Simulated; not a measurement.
# TlIO3 (R3m), symmetry broken, then relaxed

These are results of DFT PBE+D3(BJ), scalar-relativistic, plane waves, PAW, not measurements. Settings: plane waves to 420 eV, k-mesh 6×6×6 (Γ-centred), Gaussian smearing 0.05 eV. Spin–orbit coupling is left out, which can shift energies with elements as heavy as these. No spin polarisation. Energies are free energies at this smearing, counted from the undisturbed cell; pressure is positive in compression.

The starting cell (relaxed at this level; it needn't be the usual structure):

```
Tl I O
1.0
     3.27003    1.88795    2.75371
    -3.27003    1.88795    2.75371
     0.00000   -3.77591    2.75371
Tl I O
1 1 3
Direct
  0.00342 0.00342 0.00342
  0.50716 0.50716 0.50716
  0.89770 0.46471 0.46471
  0.46471 0.89770 0.46471
  0.46471 0.46471 0.89770
```

The atoms are displaced (Å, in the unstrained cell):

```csv
atom,ux,uy,uz
Tl1,-0.004,-0.011,-0.002
I2,0.026,0.017,-0.011
O3,-0.034,-0.031,-0.018
O4,0.009,0.031,0.020
O5,0.003,-0.005,0.011
```

The atoms are then relaxed in that fixed cell.

Does the relaxation return to the undisturbed structure?

Yes (up to a choice of domain or origin): same space group and volume, and an energy 0.0 meV/atom from it. The disturbance itself cost 19.5 meV/atom. The final space group reads R3m (tolerance 0.05 Å) and the volume changes by 0.00 %.

Final structure:

```xyz
5
Lattice="3.2700 1.8880 2.7537 -3.2700 1.8880 2.7537 0.0000 -3.7759 2.7537" Properties=species:S:1:pos:R:3 pbc="T T T"
Tl    0.0004    0.0002    0.0227
I     0.0001    0.0001    4.1908
O     1.4163    0.8173    5.0329
O    -1.4161    0.8173    5.0327
O    -0.0007   -1.6349    5.0330
```

The relaxation, step by step (energy from the first step):

```
step  ΔE (meV/atom) largest force component (eV/Å) pressure (GPa)
   1            0.0                           2.272             n/a
   2          -13.7                           0.445             n/a
   3          -19.2                           0.229             n/a
   4          -19.4                           0.025             n/a
   5          -19.4                           0.010             n/a
```

Frames along the relaxation (Å, eV/Å):

```xyz
5
Lattice="3.270 1.888 2.754 -3.270 1.888 2.754 0.000 -3.776 2.754" Properties=species:S:1:pos:R:3:forces:R:3 pbc="T T T" step=1
Tl   -0.004   -0.011    0.027    0.076    0.058   -0.007
I     0.026    0.017    4.178   -2.272   -1.230   -0.173
O     1.382    0.786    5.013    1.683    0.960    0.946
O    -1.407    0.848    5.052    0.497   -0.303   -0.410
O     0.003   -1.640    5.042    0.015    0.516   -0.355
5
Lattice="3.270 1.888 2.754 -3.270 1.888 2.754 0.000 -3.776 2.754" Properties=species:S:1:pos:R:3:forces:R:3 pbc="T T T" step=2
Tl    0.057    0.037    0.005   -0.131   -0.092    0.059
I    -0.024   -0.019    4.213   -0.445   -0.176   -0.350
O     1.402    0.807    4.974    0.409    0.221    0.407
O    -1.434    0.837    5.057    0.230   -0.235   -0.065
O    -0.002   -1.662    5.063   -0.062    0.282   -0.050
5
Lattice="3.270 1.888 2.754 -3.270 1.888 2.754 0.000 -3.776 2.754" Properties=species:S:1:pos:R:3:forces:R:3 pbc="T T T" step=3
Tl    0.002    0.001    0.018   -0.004   -0.003    0.011
I     0.000   -0.001    4.185    0.001    0.004    0.229
O     1.415    0.816    5.036   -0.059   -0.034   -0.078
O    -1.415    0.817    5.036    0.060   -0.035   -0.081
O    -0.001   -1.634    5.037    0.001    0.067   -0.081
5
Lattice="3.270 1.888 2.754 -3.270 1.888 2.754 0.000 -3.776 2.754" Properties=species:S:1:pos:R:3:forces:R:3 pbc="T T T" step=4
Tl    0.000    0.000    0.021    0.000    0.000    0.013
I     0.000    0.000    4.191   -0.001   -0.002    0.025
O     1.417    0.817    5.034   -0.014   -0.007   -0.013
O    -1.416    0.817    5.033    0.011   -0.002   -0.012
O    -0.001   -1.635    5.034    0.004    0.010   -0.013
5
Lattice="3.270 1.888 2.754 -3.270 1.888 2.754 0.000 -3.776 2.754" Properties=species:S:1:pos:R:3:forces:R:3 pbc="T T T" step=5
Tl    0.000    0.000    0.023    0.000    0.000    0.010
I     0.000    0.000    4.191   -0.001   -0.001    0.006
O     1.416    0.817    5.033   -0.005   -0.002   -0.005
O    -1.416    0.817    5.033    0.004    0.000   -0.005
O    -0.001   -1.635    5.033    0.002    0.004   -0.006
```

Cost: 3 runs of about 1.8 core-minutes in all, on Intel Xeon 6975P-C (Granite Rapids) (shared hosts).